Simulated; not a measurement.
Runs of the program on SnSeS. The structure is trigonal, space group P3m1 (No. 156). Conventional cell: a = 3.760 Å, b = 3.760 Å, c = 6.364 Å, α = 90.00°, β = 90.00°, γ = 120.00°. Around Sn (site symmetry 3m) lie 3 S at 2.61 Å and 3 Se at 2.69 Å. Around Se (site symmetry 3m) lie 3 Sn at 2.69 Å. S (site symmetry 3m) has 3 Sn at 2.61 Å as nearest neighbours. The cell comes from a database or a generator and needn't be the stable form of this composition.

```tsv
level	gap on the mesh (eV)	pressure (GPa)	relaxed volume (Å³/atom)
PBEsol+D4	0.81	0.0	(a)
PBEsol+D3(BJ)	(b)	0.0	22.49
PBEsol	0.89	0.0	24.59
PBEsol+D3(BJ)-ATM	0.73	0.0	22.66
```

Alike in all rows: task relaxation of cell and atoms; potentials or basis built-in PAW; no spin polarisation; cell relaxed; k mesh 8 × 8 × 4; cutoff (eV) 420; smearing fermi-dirac 0.05 eV.

Q: Estimate the missing entries.

A: (a) 23.03; (b) 0.70.

Caveats: the plane-wave basis is chosen anew once the cell has moved, so the energies of steps on either side of that aren't comparable; spin-orbit coupling is left out, which moves the levels of the heavy elements; the PAW data sets come from PBE, with cores solved anew for the run's functional, which leaves a small shift of forces and pressure; this functional lacks dispersion, which binds the layers, so the pressure and a relaxed spacing across them are unreliable (some runs).

A k mesh can miss the band edges, and the runs leave out spin-orbit coupling on Se, Sn.

Time and hardware: 4 timed runs behind this (inputs of 3 atoms) took 35 to 41 s of wall time each, on 2 threads of AMD EPYC (Zen 3). For example: PBEsol+D3(BJ) cell relaxation, 35 s; PBEsol cell relaxation, 37 s; PBEsol+D4 cell relaxation, 41 s. This isn't a like-for-like benchmark. The hosts were shared with other jobs. The program was a development build.
